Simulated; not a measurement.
## Settings compared: LiCrO$_{2}$

Run with:

```bash
dft run input.yaml --threads 1 --pin off --max-ram 2560MiB --backend cpu --events-out ev --progress --plain --runs-dir out
```

The input file (plane waves):

```yaml
crystal:
  lattice:
    - [2.933754, 0.0, 0.0]
    - [-1.466877, 2.540706, 0.0]
    - [0.0, -1.693801, 4.864682]
  atoms:
    - { symbol: O, position: [0.2416, 0.4832, 0.7248] }
    - { symbol: O, position: [0.7584, 0.5168, 0.2752] }
    - { symbol: Li, position: [0.0, 0.0, 0.0] }
    - { symbol: Cr, position: [0.5, 0.0, 0.5] }
  symmetry: { tolerance: 0.0003 }
kpoints:
  mp_grid: { grid: [7, 7, 7], shift: [0, 0, 0] }
magnetization:
  spin_polarized: false
scf:
  occupations: { method: fermi_dirac }
hamiltonian:
  pseudopotentials: { kind: paw }
  xc: pbe
basis:
  ecutwfc: 420
output:
  forces: true
  stress: true
  eigenvalues: true
```

Origin of the cell: a database entry, scaled a little.

The smearing width isn't typed, so it takes its default of 0.1 eV.

Output of this run (shortened):

```
Warning: crystal.lattice misses the space group found at crystal.symmetry.tolerance 3.0e-4 in a digit that the deck types, which is why this is a warning: making the lattice exact moves one o […]
Pseudopotentials: kind: paw
Pseudopotential: O, paw, valence charge 6, recommended cutoff 420 eV (normal), O.paw
Pseudopotential: Li, paw, valence charge 3, recommended cutoff 420 eV (normal), Li.paw
Pseudopotential: Cr, paw, valence charge 14, recommended cutoff 420 eV (normal), Cr.paw
Functional definition: PBE
  exchange = pbe_x(kappa = kappa, mu = beta*pi^2/3)
  correlation = pbe_c(beta = beta)
Crystal: 4 atoms, lattice volume = 36.260 Å³
Basis set: ecut = 420 eV, 695 PW (Γ), exchange–correlation on 40×40×72 points (8 copies of the dense FFT grid, shifted against one another)
Bands: 19, of which v1, the nominal top of the filled ones, is band 15 counted from 1 (14 counted from 0)
Symmetry: 12 space group operations
[… 8 lines left out …]
Initial density: superposition of atomic densities (neutral atoms: chi_scale 0, normalization atom), corrected by the library's trained network
Functional: x = pbe(κ = 0.804, μ = 0.219515), c = pbe(β = 0.066725)
SCF iter   1: F=—  HF=-4719.507390 eV  Δρ=1.77e-3  dr2=1.86e-4
SCF iter   2: F=—  HF=-4719.509297 eV  Δρ=9.30e-4  dr2=6.82e-5
SCF iter   3: F=—  HF=-4719.509894 eV  Δρ=2.35e-4  dr2=9.54e-6
SCF iter   4: F=—  HF=-4719.509912 eV  Δρ=7.37e-5  dr2=1.97e-6
SCF iter   5: F=—  HF=-4719.509913 eV  Δρ=4.09e-5  dr2=5.91e-7
SCF iter   6: F=—  HF=-4719.509913 eV  Δρ=1.56e-5  dr2=1.09e-7
SCF iter   7: F=-4719.509913 eV  HF=-4719.509913 eV  Δρ=5.66e-6  dr2=1.28e-8
SCF 1 converged in 7 iterations: F = -4719.509913 eV  dr2 = 1.28e-8
SCF converged after 7 iterations
Free energy (F): -4719.509913 eV
Harris-Foulkes:  -4719.509913 eV  (|F-HF|=7.57e-10)
Internal energy: -4719.377655 eV  (E = F + TS)
E sigma→0 (E₀):  -4719.443784 eV
Entropy (-TS):   -0.132258 eV (-33.064 meV/atom)
Fermi energy:    10.886806 eV
--- Per-component energies (eV) ---
  E_band       = -327.627400
  E_kinetic    = 712.165471
  E_local      = -2621.725264  (includes V_loc(G=0)·N_el)
  E_nonlocal   = 141.394391
  E_hartree    = 1070.210179
  E_xc         = -297.360584
  E_vxc        = -379.513938  (∫ρ·V_xc dr)
  E_paw        = -1530.551625  (= ΣΔE_a)
  E_vpaw       = -320.371965  (= ΣTr[D̂ρ^β])
  E_aug_tail   = 0.005025  (compensation charges beyond the density's cutoff)
  E_ewald      = -2193.515248
  E_smearing   = -0.132258  (= −TS)
  Σ components = -4719.509913   (vs F -4719.509913, Δ=0.00e0)
--- Forces (eV/Å), atoms counted from 1 ---
  atom   1  O      0.000000     0.000000     0.185194
  atom   2  O     -0.000000    -0.000000    -0.185194
  atom   3  Li     0.000000     0.000000     0.000000
  atom   4  Cr    -0.000000     0.000000     0.000000
  max |Σ_I F_I| component: 4.63e-18 eV/Å
--- Stress (GPa, compression-positive) ---
      -16.279648       0.000000       0.000000
        0.000000     -16.279648       0.000005
        0.000000       0.000005      -1.363451
  P = ⅓ Tr σ = -11.3076 GPa (-113.076 kbar)
```

The same input was run again with these changes:

1. `basis.ecutrho_ratio` default → 9
2. `hamiltonian.hubbard` default → { sites: [{ species: Cr, l: d, u_eff: 3.0 }], double_counting: fll }
3. `basis.ecutwfc` 420 → "350 eV"
4. `scf.occupations` { method: fermi_dirac } → { method: fixed }; `scf.max_iter` default → 100

```
 run            end  SCF iterations  P (GPa)  max force component (eV/Å)  moment (μB)  ΔE(σ→0) (meV/atom)
base      converged               7   -11.31                       0.185            –                   0
   1      converged               7   -11.31                       0.185            –                0.00
   2      converged              13    -7.20                       0.290            –                   –
   3      converged               8   -11.14                       0.201            –               51.85
   4  input refused               0        –                           –            –                   –
```

Energies are compared only where functional, datasets, charge and starting cell are the same.

Not properties of the system: run 3 (too coarse or loose: `basis.ecutwfc` = "350 eV").

Caveats of the base run: no spin polarisation, so a magnetic state may lie lower; the k mesh is coarse if the cell is a metal.

Run 3: the cutoff lies below the datasets' advice.

The base run took 1.9 s on 1 thread of Arm Neoverse V1 (shared host), peak memory 0.32 GiB, from the program's own first density.
